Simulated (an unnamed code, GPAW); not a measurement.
Given: the input of a run of the unnamed code on GaNi.

Contents of input.yaml:

```yaml
crystal:
  lattice:
    - [2.886, 0.0, 0.0]
    - [0.0, 2.886, 0.0]
    - [0.0, 0.0, 2.886]
  atoms:
    - { symbol: Ga, position: [0.0, 0.0, 0.0] }
    - { symbol: Ni, position: [0.5, 0.5, 0.5], spin: 1.0 }
kpoints:
  mp_grid: { grid: [9, 9, 9] }
scf:
  occupations: { method: gaussian, width: 0.1 }
hamiltonian:
  xc: lda
  pseudopotentials: { kind: all_electron, lapw: { basis_error: 0.001 } }
magnetization:
  spin_polarized: true
output:
  forces: true
  stress: true
  eigenvalues: true
```

Potentials or basis: all-electron LAPW, scalar-relativistic.

The run is started by

```bash
$ dft run input.yaml --threads 2 --pin off --max-ram 6144MiB --backend cpu --events-out ev --progress --plain --runs-dir out
```

Q: Set up the same calculation for GPAW 26.7.0 (ASE script). Potentials or basis there: the program's PAW data sets (release 1.2.1) made for this functional, cutoff 600 eV.

A: As run (cutoffs and basis follow the program's own potentials, and thresholds, step limits or extra output files can differ):

Contents of run.py:

```python
from ase.dft.bandgap import bandgap
from ase.io import read, write
from ase.units import Bohr, GPa
from gpaw import GPAW, PW
from gpaw.elf import elf_from_dft_calculation

atoms = read('POSCAR')
atoms.set_initial_magnetic_moments([0.0, 1.0])

calc = GPAW(mode=PW(600),
            xc='LDA',
            kpts={'size': (9, 9, 9), 'gamma': True},
            occupations={'name': 'methfessel-paxton', 'order': 0, 'width': 0.1},
            nbands=20,
            convergence={'density': 1e-05, 'energy': 1e-05},
            maxiter=150,
            txt='gpaw.txt')
atoms.calc = calc
energy = atoms.get_potential_energy()
forces = atoms.get_forces()
stress = atoms.get_stress()
calc.write('gs.gpw')
write('result.traj', atoms)
print(f'Energy: {energy:.6f} eV')
print('Forces (eV/A):')
print(forces.round(4))
print('Stress (GPa):', (stress / GPa).round(3))
print('Moments:', calc.get_magnetic_moments().round(3))
print('Fermi level:', round(calc.get_fermi_level(), 4), 'eV')
print(f'Gap: {bandgap(calc)[0]:.4f} eV, direct: {bandgap(calc, direct=True)[0]:.4f} eV')

# fields on the real-space grid
write('density.cube', atoms, data=calc.get_pseudo_density() * Bohr**3)
write('potential.cube', atoms, data=calc.get_electrostatic_potential())
write('spin.cube', atoms, data=(calc.get_pseudo_density(spin=0) - calc.get_pseudo_density(spin=1)) * Bohr**3)
write('elf.cube', atoms, data=elf_from_dft_calculation(calc).data)
```

Contents of POSCAR:

```
GaNi
1.0
    2.8860000000      0.0000000000      0.0000000000
    0.0000000000      2.8860000000      0.0000000000
    0.0000000000      0.0000000000      2.8860000000
Ga Ni
1 1
Direct
    0.0000000000      0.0000000000      0.0000000000
    0.5000000000      0.5000000000      0.5000000000
```

Potentials or basis: the program's PAW data sets (release 1.2.1) made for this functional, pw.

Command:

```console
$ OMP_NUM_THREADS=1 python run.py
```

Both were run:

|  | unnamed code | GPAW |
| --- | --- | --- |
| Pressure | -8.0 GPa | -6.2 GPa |
| Net moment | 0.00 μB per cell | 0.00 μB per cell |

Where the unnamed code's input types no cutoff or centring, it takes its own default and a Γ-centred mesh.

The two programs' LDA may be different fits to the electron gas.

The magnetic state is the one that the start led to; the real crystal's order can differ.

Pressure is positive in compression.

Wall-clock times with 2 atoms in the input: LDA single point in the unnamed code, 11 s on 2 threads of Arm Neoverse V1. Time covers all that its run computed. The hosts were shared, so the times are rough. The unnamed code was a development build.
